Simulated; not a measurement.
**BaS: states over the whole Brillouin zone**

Is BaS a metal, and what do its states look like over the zone? Levels and slopes are computed on a dense mesh; the geometry is as given.

Computed with an electronic-structure code (DFT PBE, spin-orbit coupling, plane waves, PAW; levels and slopes on a dense k mesh at the converged density, unless a step's input says otherwise).

**What was measured.**

Barium sulfide (BaS), rock-salt phase: experimental values

The values concern crystalline BaS in the rock-salt structure (Fm-3m), the stable form at ambient pressure. All except the X-ray emission energy are compiled in reference works and serve as general benchmarks, not as fine tests.

The cubic cell edge is 6.3875 Å at 294.15 K [5]; other compiled values are 6.384 Å [3] and 6.39 Å [4]. Thermal expansion makes the room-temperature edge larger than that of a static lattice at zero kelvin, by roughly 0.01–0.02 Å, and zero-point motion adds a smaller expansion. The compiled density is 4.25 g/cm³ [14], slightly below the value of about 4.3 g/cm³ that the cell edge implies.

The standard enthalpy of formation from the elements is −460.2 kJ/mol at 298 K [7], also compiled as −460 kJ/mol [8] and −460.0 kJ/mol [9]. The standard entropy is 78.2 ± 1.3 J/(K mol) at 298 K [1], with the same central value in a second work [2]. The molar heat capacity Cp is 49.4 J/(K mol) at 298.15 K [12].

At 2 K, the indirect gap from the valence band at Γ to the conduction band at X is 3.806 eV, and the direct gaps are 3.941 eV at X and 5.229 eV at Γ [3]. These are optical energies, probably of excitonic structures, so the corresponding quasiparticle gaps should be somewhat larger. A band gap of 3.78 eV is also compiled [11]. The excitonic absorption edge, read at the point of maximum slope, lies at approximately 4 eV [10]. Exciton binding places such an edge below the corresponding quasiparticle gap, and zero-point motion is expected to lower it further relative to a static-lattice calculation.

For the infrared-active mode, one work gives TO and LO wavenumbers of 158 and 230 cm⁻¹ [6], another 150 and 246 cm⁻¹ from infrared reflection [3]. The LO–TO splitting is thus 72 or 96 cm⁻¹. The static dielectric constant from infrared reflection is 11.3 [3].

In soft X-ray emission at the S L2,3 edge, a feature at about 147.1 ± 0.1 eV is assigned to emission involving bands derived from Ba 5p, after alignment of the measured and calculated energy scales [15]. The sample was commercial 99.7% powder, pressed on carbon tape and handled without air exposure. This is an absolute emission energy, not a depth below the valence band maximum.

Three values call for caution. A doublet splitting of 0.17 eV at the absorption edge is ascribed to the Γ exciton [10], but the edge lies near the direct gap at X, far below that at Γ, so the label is doubtful. An old cohesive energy of 226 kcal/mol, relative to neutral atoms [16], exceeds the roughly 220 kcal/mol implied by the formation enthalpy and usual atomization data. The dielectric constant of 19.27 at 1 MHz [13] is an old value, well above the later 11.3, and is unsuitable as a benchmark.

Sources

[1] a printed reference work, on thermochemical data of barium and beryllium compounds
[2] a printed reference work, on standard thermodynamic properties of inorganic substances
[3] a printed reference work, on optical properties of alkaline earth chalcogenide phosphors
[4] a printed reference work, on common cubic crystal structures and lattice constants
[5] a printed reference work, on lattice parameters of rock-salt type crystals
[6] a printed reference work, on refractive indices and optical phonon modes of crystals
[7] a printed reference work, on standard thermochemical data of inorganic substances
[8] a printed reference work, on thermodynamic functions of common elements and compounds
[9] a printed reference work, on standard thermodynamic data of inorganic compounds
[10] a printed reference work, on vacuum ultraviolet spectra of alkaline-earth sulphides
[11] a printed reference work, on electroluminescence in alkaline earth sulphide phosphors
[12] a printed reference work, on standard thermochemical properties of inorganic substances
[13] a printed reference work, on properties of refractory silicides, sulfides and tellurides
[14] a printed reference work, on physical properties of inorganic compounds
[15] "Satellite-Dominated Sulfur L2,3 X-ray Emission of Alkaline Earth Metal Sulfides" (2023, doi:10.1021/acsomega.2c07228)
[16] a printed reference work, on cohesive energies of ionic crystals

The values used for the comparison:

From a printed reference work, monograph, original work of 1988, for a bulk crystal of BaS at 2 K: band gap 3.806 eV (indirect).

The runs below are set against these values where they give the same quantity.

## Step 1: The system as given

The structure is cubic, space group Fm-3m (No. 225). The conventional cell has a = 6.388 Å, b = 6.388 Å, c = 6.388 Å, α = 90.00°, β = 90.00°, γ = 90.00°. Ba (site symmetry m-3m) has 6 S at 3.19 Å as nearest neighbours. S (site symmetry m-3m) has 6 Ba at 3.19 Å as nearest neighbours.

Coordinates:

```
Ba S
1.0
     0.00000    3.19375    3.19375
     3.19375    0.00000    3.19375
     3.19375    3.19375    0.00000
Ba S
1 1
Direct
  0.00000 0.00000 0.00000
  0.50000 0.50000 0.50000
```

The structure comes from the Crystallography Open Database and is not relaxed.

## Step 2: Self-consistency and the dense mesh

Contents of input.yaml:

```yaml
crystal:
  lattice:
    - [0.0, 3.19375, 3.19375]
    - [3.19375, 0.0, 3.19375]
    - [3.19375, 3.19375, 0.0]
  atoms:
    - { symbol: Ba, position: [0.0, 0.0, 0.0] }
    - { symbol: S, position: [0.5, 0.5, 0.5] }
basis:
  ecutwfc: 420
kpoints:
  mp_grid: { grid: [12, 12, 12] }
hamiltonian:
  xc: pbe
scf:
  occupations: { method: gaussian, width: 0.05 }
output:
  forces: true
  eigenvalues: true
  eigenstates:
    nscf_kmesh: { grid: [28, 28, 28] }
    top_band: c12
    de_dk: true
    localisation: true
  stress: true
checkpoint:
  write: ck
  compress: false
  write_wavefunctions: false
  write_every: 100000
magnetization:
  noncollinear: true
  spin_orbit: true
```

On the command line:

```
$ dft run input.yaml --threads 1 --pin off --max-ram 3072MiB --backend cpu --events-out ev --progress --plain --runs-dir out
```

What it wrote, shortened:

```text
Warning: RAYON_NUM_THREADS=1 ignored (pool sized by the plan → 1); use --threads N
[...]
Pseudopotentials: kind: paw_fr
Pseudopotential: Ba, paw_fr, valence charge 10, recommended cutoff 420 eV (normal), Ba.paw#standard-fr
Pseudopotential: S, paw_fr, valence charge 6, recommended cutoff 420 eV (normal), S.paw#standard-fr
Functional definition: PBE
[...]
non-collinear run that drives no moment, with spin-orbit: no starting moment large enough to seed its density (crystal.atoms[].spin), no starting occupations that ask for one, no magnetisation constraint and no magnetic field, so the semilocal B_xc is pinned to zero
Crystal: 2 atoms, lattice volume = 65.153 Å³
Basis set: ecut = 420 eV, 1243 PW (Γ), exchange–correlation on 64×64×64 points (8 copies of the dense FFT grid, shifted against one another)
Bands: 24, of which v1, the nominal top of the filled ones, is band 16 counted from 1 (15 counted from 0)
Symmetry: 48 space group operations + 48 with time reversal
Magnetic group: BNS 225.117 (UNI 1619), of the structure as read, at distance tolerance 4.0e-5 Å
k-points: 72 of 1728
Projection manifold: j_resolved (fully-relativistic pseudo-atomic orbitals)
[...]
SCF iter   1: F=—  HF=-6860.720049 eV  |F-HF|=—  |Δ(HF+E_count)|=         —  Δρ=2.17e-2  dr2=4.95e-1  dr2_m=0.00e0 (ungated)  ethr=3.10e-3  |M|=0.00e0 ∫|m|=0.00e0 μB  |m|>n=0.0e0 m-floor=0.0e0 τ_xc=0.0e0  β_m=0.30  ⟨swp⟩=11.2  Hψ=5969  notcnv=0  defer=12
[...]
SCF iter   8: F=-6860.628085 eV  HF=-6860.628085 eV  |F-HF|=7.28e-12  |Δ(HF+E_count)|=   1.68e-9  Δρ=8.95e-8  dr2=4.02e-12  dr2_m=0.00e0 (ungated)  ethr=1.00e-12  |M|=0.00e0 ∫|m|=0.00e0 μB  |m|>n=0.0e0 m-floor=0.0e0 τ_xc=0.0e0  ⟨swp⟩=12.3  Hψ=6969  notcnv=0
[...]
NSCF: frozen V_eff on 624 k-points
SCF converged after 8 iterations
Magnetization: |M| = 0.0000 μB,  M = (+0.0000, +0.0000, +0.0000) μB
Absolute magnetization: 0.0000 μB (∫|m|)
  site 0: m = (+0.0000, +0.0000, +0.0000) μB, |m| = 0.0000 μB  (R = 1.32 Å)
  site 1: m = (+0.0000, +0.0000, +0.0000) μB, |m| = 0.0000 μB  (R = 1.32 Å)
Free energy (F): -6860.628085 eV
[...]
E sigma→0 (E₀):  -6860.628085 eV
Fermi energy:    6.915481 eV
[...]
--- Forces (eV/Å), atoms counted from 1 ---
  atom   1  Ba    -0.00000000     0.00000000     0.00000000
  atom   2  S      0.00000000    -0.00000000    -0.00000000
[...]
--- Stress (GPa, compression-positive) ---
        0.824187       0.000000      -0.000000
        0.000000       0.824187      -0.000000
        0.000000       0.000000       0.824187
  P = ⅓ Tr σ = 0.8242 GPa (8.242 kbar)
--- Band table (eV; the first three rows and the last of 72) ---
  k-point 0: bands = ["-20.1156", "-20.1156", "-6.6330", "-6.6330", "-4.5792", "-4.5792", "-4.5792", "-4.5792", "-4.5003", "-4.5003", "5.6959", "5.6959", "5.8350", "5.8350", "5.8350", "5.8350", "9.4803", "9.4803", "9.7347", "9.7347", "9.7347", "9.7347", "9.8013", "9.8013"]
[...]
--- Fermi surface from the table of eigenstates not read: on its mesh, or on one of the eight of every second point, the electrons fill whole bands (an insulator's do; a metal wants a denser output.eigenstates.nscf_kmesh) ---
```

Wall time 3.8 min (1 thread of Arm Neoverse V2, shared host); peak memory 1.2 GiB.

The time includes the short passes below, which read the saved density.

## Step 3: Levels on the dense mesh

Levels at named points, in eV from the valence-band top, on the 28×28×28 mesh:

```csv
band,Γ,X,L,W,lowest,highest
12,-0.14,-0.52,-1.90,-1.10,-1.90,-0.14
11,-0.14,-0.52,-1.90,-1.10,-1.90,-0.14
14,0.00,-0.21,-1.07,-0.54,-1.07,0.00
13,0.00,-0.21,-1.07,-0.54,-1.07,0.00
16,0.00,-0.07,-1.04,-0.40,-1.04,0.00
15,0.00,-0.07,-1.04,-0.40,-1.04,0.00
17,3.65,2.16,5.50,4.24,2.16,5.50
18,3.65,2.16,5.50,4.24,2.16,5.50
```

## Step 4: Curvature at the band extrema

A second pass solves small stars of points around each extremum from the saved density; its log was not kept.

Contents of input.yaml:

```yaml
crystal:
  lattice:
    - [0.0, 3.19375, 3.19375]
    - [3.19375, 0.0, 3.19375]
    - [3.19375, 3.19375, 0.0]
  atoms:
    - { symbol: Ba, position: [0.0, 0.0, 0.0] }
    - { symbol: S, position: [0.5, 0.5, 0.5] }
basis:
  ecutwfc: 420
kpoints:
  mp_grid: { grid: [12, 12, 12] }
hamiltonian:
  xc: pbe
scf:
  occupations: { method: gaussian, width: 0.05 }
checkpoint:
  read: start.run
  post_process_only: true
magnetization:
  noncollinear: true
  spin_orbit: true
output:
  eigenstates:
    kpoints:
      - [0.0, 0.0, 0.0]
      - [0.0, 0.0060996, 0.0060996]
      - [0.0, -0.0060996, -0.0060996]
      - [0.0060996, 0.0, 0.0060996]
      - [-0.0060996, 0.0, -0.0060996]
      - [0.0060996, 0.0060996, 0.0]
      - [-0.0060996, -0.0060996, 0.0]
      - [0.0, -0.5, -0.5]
      - [0.0, -0.4939004, -0.4939004]
      - [0.0, -0.5060996, -0.5060996]
      - [0.0060996, -0.5, -0.4939004]
      - [-0.0060996, -0.5, -0.5060996]
      - [0.0060996, -0.4939004, -0.5]
      - [-0.0060996, -0.5060996, -0.5]
      - [0.0, -0.5, -0.5]
      - [0.0, -0.4939004, -0.4939004]
      - [0.0, -0.5060996, -0.5060996]
      - [0.0060996, -0.5, -0.4939004]
      - [-0.0060996, -0.5, -0.5060996]
      - [0.0060996, -0.4939004, -0.5]
      - [-0.0060996, -0.5060996, -0.5]
    top_band: c12
    de_dk: true
```

Valence band: one maximum at Γ, four bands meeting there, with masses along x of 0.31 and 2.89 mₑ; three equivalent maxima at X, 0.07 eV below the edge, principal masses 0.49, 0.49 and 6.09 mₑ.

Conduction band: three equivalent minima at X, principal masses 0.34, 0.34 and 1.29 mₑ.

## Step 5: Outcome

| quantity | value |
| --- | --- |
| gap | 2.16 eV, indirect |
| valence top | one maximum at Γ, four bands meeting there, with masses along x of 0.31 and 2.89 mₑ |
| conduction bottom | three equivalent minima at X, principal masses 0.34, 0.34 and 1.29 mₑ |

In words: The gap is indirect, 2.16 eV at this level of theory (semilocal functionals give gaps that are too small). Against the measured gap of BaS, 3.806 eV (indirect; 2 K; a printed reference work, monograph, original work of 1988), the calculated 2.16 eV is off by -1.65 eV. The geometry is not relaxed, and temperature is missing.
